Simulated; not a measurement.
Crystal: SiO2.

```
Si O
1.0
    -2.47729    2.47729    3.65567
     2.47729   -2.47729    3.65567
     2.47729    2.47729   -3.65567
Si O
2 4
Direct
  0.75000 0.25000 0.50000
  0.00000 0.00000 0.00000
  0.87500 0.02821 0.65321
  0.77821 0.12500 0.15321
  0.97179 0.62500 0.84679
  0.37500 0.22179 0.34679
```

The cell comes from a database or a generator and needn't be the stable form of this composition.

Base run:

- Program: an electronic-structure code
- Functional: PBEsol
- Potentials or basis: built-in PAW
- Cutoff: 420 eV (not typed: the program's choice for these potentials)
- k mesh: 8 × 8 × 8
- Occupations: fermi-dirac, width 0.05 eV
- Spin: no spin polarisation

Its results: band gap on the k mesh 5.89 eV, direct; pressure 2.2 GPa; largest force 0.146 eV/Å.

Task: The run is repeated on the same cell with these changes: functional from PBEsol to LDA. What comes out?

Result: Band gap on the k mesh 5.70 eV, direct; pressure -1.5 GPa; largest force 0.094 eV/Å.

LDA binds more tightly than PBEsol, so the same cell stands under less pressure.

Caveats: the PAW data sets come from PBE, with cores solved anew for the run's functional, which leaves a small shift of forces and pressure.

Wall times with 6 atoms in the input: PBEsol band structure, 22 s; LDA band structure, 31 s. They ran on one thread of Intel Xeon at 2.3 GHz. The times give a sense of scale, and aren't a controlled comparison. The hosts were shared, and the program was a development build.
